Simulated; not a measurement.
**Al3GaN4: how settings move the results**

The task here is to estimate one member of a computed series from the others.

Program: an electronic-structure code. Level of theory: DFT PBE, scalar-relativistic, plane waves, PAW for the base; runs at other levels say so in their headings and inputs. These are calculated values, not measurements.

## Starting point

Symmetry: Pm, No. 6, monoclinic system. Conventional cell: a = 5.038 Å, b = 3.125 Å, c = 5.411 Å, α = 90.00°, β = 90.04°, γ = 90.00°. Al (site symmetry m) is surrounded by 4 N at 1.87 to 1.90 Å. Around Al (site symmetry m) lie 4 N at 1.89 to 1.90 Å. Around Ga (site symmetry m) lie 4 N at 1.93 to 1.96 Å. N (site symmetry m) is surrounded by 3 Al at 1.89 Å and 1 Ga at 1.96 Å. N (site symmetry m) has 4 Al at 1.90 Å as nearest neighbours. N (site symmetry m) has 2 Al at 1.87 to 1.89 Å and 2 Ga at 1.93 Å as nearest neighbours. N (site symmetry m) has 3 Al at 1.89 to 1.90 Å and 1 Ga at 1.95 Å as nearest neighbours.

As a file:

```cif
data_structure
_symmetry_space_group_name_H-M 'P 1'
_symmetry_Int_Tables_number 1
_cell_length_a 5.0377
_cell_length_b 3.1254
_cell_length_c 5.4112
_cell_angle_alpha 90.000
_cell_angle_beta 90.036
_cell_angle_gamma 90.000
_cell_volume 85.20
loop_
_atom_site_label
_atom_site_type_symbol
_atom_site_fract_x
_atom_site_fract_y
_atom_site_fract_z
_atom_site_occupancy
Al1 Al 0.50010 0.50000 0.16728 1
Al2 Al 0.00076 0.50000 0.83496 1
Al3 Al 0.00089 0.00000 0.33158 1
Ga1 Ga 0.49971 0.00000 0.66616 1
N1 N 0.11014 0.00000 0.66630 1
N2 N 0.12259 0.50000 0.16717 1
N3 N 0.62590 0.50000 0.84128 1
N4 N 0.62351 0.00000 0.32526 1
```

The structure comes from the Materials Project (structure only); it is used as listed.

The first run:

input.yaml reads:

```yaml
crystal:
  lattice:
    - [5.0376935905, 0.0, 0.0]
    - [0.0, 3.12543778, 0.0]
    - [-0.0033559659, 0.0, 5.4111720837]
  atoms:
    - { symbol: Al, position: [0.50009873, 0.5, 0.16728039] }
    - { symbol: Al, position: [0.00076357, 0.5, 0.83496431] }
    - { symbol: Al, position: [0.00088655, 0.0, 0.3315828] }
    - { symbol: Ga, position: [0.49971489, 0.0, 0.66616374] }
    - { symbol: "N", position: [0.11013543, 0.0, 0.66629554] }
    - { symbol: "N", position: [0.12258652, 0.5, 0.16717386] }
    - { symbol: "N", position: [0.62590355, 0.5, 0.84127752] }
    - { symbol: "N", position: [0.62350976, 0.0, 0.32526284] }
basis:
  ecutwfc: 420
kpoints:
  mp_grid: { grid: [4, 6, 4] }
hamiltonian:
  xc: pbe
scf:
  occupations: { method: gaussian, width: 0.1 }
output:
  forces: true
  stress: true
  eigenvalues: true
```

Started as:

```bash
> dft run input.yaml --threads 2 --pin off --max-ram 5120MiB --backend cpu --events-out ev --progress --plain --runs-dir out
```

Steps of the session up to this table: A first look at the start; The base run; Functional: LDA; Functional: PBEsol; Functional: r2SCAN.

One of the session's tables, all rows but one given; the rest of the session is left out.

It belongs to the step «The sweep of the functional side by side». 

| functional | gap on the mesh (eV) | largest force (eV/Å) |
| --- | --- | --- |
| PBE | 3.58 | 0.029 |
| LDA | ? | ? |
| PBEsol | 3.51 | 0.168 |
| r2SCAN | 4.14 | 0.102 |

Estimate the missing values for LDA.

**Answer.** gap on the mesh (eV): 3.59; largest force (eV/Å): 0.211. In the column «gap on the mesh (eV)» it lies between PBE (3.58) and r2SCAN (4.14).

The gap on the mesh runs from 3.51 eV (PBEsol) to 4.14 eV (r2SCAN).

Wall-clock times with 8 atoms in the input, where recorded: PBEsol single point, 7.5 s; LDA single point, 7.8 s; r2SCAN single point, 16 s; PBE single point (4 runs), 19 to 56 s each; PBE single point with spin-orbit coupling, 64 s. They ran on 2 threads of Intel Xeon at 2.5 GHz (Skylake/Cascade Lake) or Intel Xeon at 2.7 GHz. Each time covers all that its run computed. The hosts were shared, and the program was a development build.
